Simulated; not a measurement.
**NbB2: further runs on the relaxed cell**

The task here is to estimate one member of a computed series from the others.

The COD entry's cell or inner coordinates are ideal or old and differ from later refinements, so a difference from it is no clean test against experiment.

Method: DFT PBE, scalar-relativistic, plane waves, PAW.

1 further run of the same task is left out (set aside as unsound or not needed).

**The structure to begin with**

The structure is hexagonal, space group P6/mmm (No. 191). Conventional cell: a = 3.108 Å, b = 3.108 Å, c = 3.329 Å, α = 90.00°, β = 90.00°, γ = 120.00°. Nb (site symmetry 6/mmm) is surrounded by 12 B at 2.45 Å. B (site symmetry -6m2) is surrounded by 3 B at 1.79 Å and 6 Nb at 2.45 Å.

Coordinates:

```
CELL_PARAMETERS angstrom
3.10823 0.00000 0.00000
-1.55411 2.69180 0.00000
0.00000 0.00000 3.32854
ATOMIC_POSITIONS crystal
Nb 0.00000 0.00000 0.00000
B 0.33333 0.66667 0.50000
B 0.66667 0.33333 0.50000
```

It is the result of an earlier relaxation at this level (volume 9.28 Å³/atom; gap on the mesh: none (metal)).

The first run:

File input.yaml:

```yaml
crystal:
  lattice:
    - [3.1082256529, 0.0, 0.0]
    - [-1.5541128265, 2.6918023761, 0.0]
    - [0.0, 0.0, 3.3285446743]
  atoms:
    - { symbol: Nb, position: [0.0, 0.0, 0.0] }
    - { symbol: B, position: [0.3333333333, 0.6666666667, 0.5] }
    - { symbol: B, position: [0.6666666667, 0.3333333333, 0.5] }
basis:
  ecutwfc: 420
kpoints:
  mp_grid: { grid: [15, 15, 12] }
  band_path:
    path:
      - [[0.0, 0.0, 0.0], [0.5, 0.0, 0.0], [0.33333333, 0.33333333, 0.0], [0.0, 0.0, 0.0], [0.0, 0.0, 0.5], [0.5, 0.0, 0.5], [0.33333333, 0.33333333, 0.5], [0.0, 0.0, 0.5]]
      - [[0.5, 0.0, 0.5], [0.5, 0.0, 0.0]]
      - [[0.33333333, 0.33333333, 0.5], [0.33333333, 0.33333333, 0.0]]
    npoints: 14
hamiltonian:
  xc: pbe
scf:
  occupations: { method: gaussian, width: 0.1 }
  n_extra_bands: 7
output:
  forces: true
  stress: true
  eigenvalues: true
  populations: true
  dos: { projected: true, de: 0.02, nscf_kmesh: { grid: [23, 23, 18] } }
  bader: true
  write_density: true
  write_potential: true
  elf: true
  volumetric_format: npy
```

On the command line:

```sh
$ dft run input.yaml --threads 1 --pin off --max-ram 2560MiB --backend cpu --events-out ev --progress --plain --runs-dir out
```

Among the steps run: Electronic structure at the relaxed geometry; Back to the database's cell; The cell scaled to 0.97 of its volume; The cell scaled to 1.03 of its volume; Volume × 0.94; Point at V/V0 = 1.06; Volume × 0.91; Volume × 1.10; Volume × 0.88.

One of the session's tables, all rows but one given; the rest of the session is left out.

It belongs to the step «Fit of the equation of state». 

| volume (Å³/atom) | energy above the lowest point (meV/atom) | pressure (GPa) |
| --- | --- | --- |
| 8.169 | 147.6 | 47.27 |
| 8.448 | 78.5 | 32.62 |
| 8.726 | ? | ? |
| 9.005 | 7.8 | 9.26 |
| 9.283 | 0.0 | 0.00 |
| 9.562 | 7.1 | -7.96 |
| 9.840 | 27.1 | -14.80 |
| 10.211 | 70.6 | -22.44 |

Q: Estimate the row for volume (Å³/atom) = 8.726 from the others.

Worked estimate for «energy above the lowest point (meV/atom)». A straight line through the neighbours (8.448, 78.5) and (9.005, 7.8) gives 78.5 + (7.8 − 78.5) × (8.726 − 8.448) / (9.005 − 8.448) = 43.2; a parabola fitted to 4 rows on both sides gives 33.0.

As computed: energy above the lowest point (meV/atom): 33.0; pressure (GPa): 20.05. In «energy above the lowest point (meV/atom)» the line misses by +10.2 and the parabola by 0.0.

Wall times with 3 atoms in the input, where recorded: PBE fixed-volume relaxation (7 runs), 9.4 to 11 s each; PBE single point (2 runs), 3.6 to 28 s each; PBE cell relaxation, 16 s. They ran on one thread of AMD EPYC 7R13 (Zen 3) or Arm Neoverse V2 (where recorded). This isn't a like-for-like benchmark. Some hosts were shared, and the program was a development build.
